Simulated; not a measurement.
## SiO2: single point with PBE

The system is SiO2.

```xyz
12
Lattice="5.0691 0.0000 0.0000 -2.5345 4.3899 0.0000 0.0000 0.0000 8.5585" Properties=species:S:1:pos:R:3 pbc="T T T"
Si    0.0000    2.9266    3.7411
Si    0.0000    2.9266    0.5381
Si    2.5345    1.4633    4.8174
Si    2.5345    1.4633    8.0204
O     2.1354    0.0000    0.0000
O     0.0000    2.9266    2.1396
O     2.5345    1.4633    6.4189
O    -1.4668    2.5406    4.2792
O     1.4668    2.5406    0.0000
O     2.9337    0.0000    4.2792
O     1.0677    1.8493    4.2792
O    -1.0677    1.8493    0.0000
```

The cell comes from a database or a generator and needn't be the stable form of this composition.

- Program: an electronic-structure code
- Task: single point
- Functional: PBE
- Potentials or basis: built-in PAW
- Cutoff: 250 eV
- Density cutoff: 1000 eV
- k mesh: 6 × 6 × 3
- Occupations: fermi-dirac, width 0.05 eV
- Spin: no spin polarisation

```
Pressure               : 6.1 GPa
Largest force          : 0.442 eV/Å
Band gap on the k mesh : 5.44 eV, indirect (least direct gap 5.46 eV)
```

Forces on the atoms (eV/Å):
```
Si   0.000  0.000  0.024
Si   0.000  0.000 -0.024
Si   0.000  0.000 -0.024
Si   0.000  0.000  0.024
O   -0.442  0.000  0.000
O    0.000  0.000  0.000
O    0.000  0.000  0.000
O   -0.221  0.383  0.000
O    0.221  0.383  0.000
O    0.442  0.000  0.000
O   -0.221 -0.383  0.000
O    0.221 -0.383  0.000
```

Stress tensor (GPa, compression positive):
```
6.10 0.00 0.00
0.00 6.10 0.00
0.00 0.00 6.02
```

Levels at points of the mesh, in eV from the valence-band top:
```
            k point  band 28  band 29  band 30  band 31  band 32  band 33  band 34  band 35  band 36  band 37
 (0.00, 0.00, 0.00)    -0.85    -0.69    -0.65    -0.02    -0.02     5.44     7.70     8.27     8.84     9.36
(0.00, -0.50, 0.00)    -1.15    -0.89    -0.72    -0.61     0.00     7.73     8.24     8.84     9.21     9.29
```

Wall time 1.2 s on 4 threads of Arm Neoverse V2, with other jobs on the host, peak memory 0.35 GiB.

Caveat: odd divisions of the mesh miss points on the zone boundary, where band edges often lie, so the gap on the mesh can be too wide; the pressure holds a Pulay correction of +57.9 GPa for the finite cutoff; the cutoff lies under the one recommended for these potentials. As with any semilocal functional, this PBE gap is likely too small.
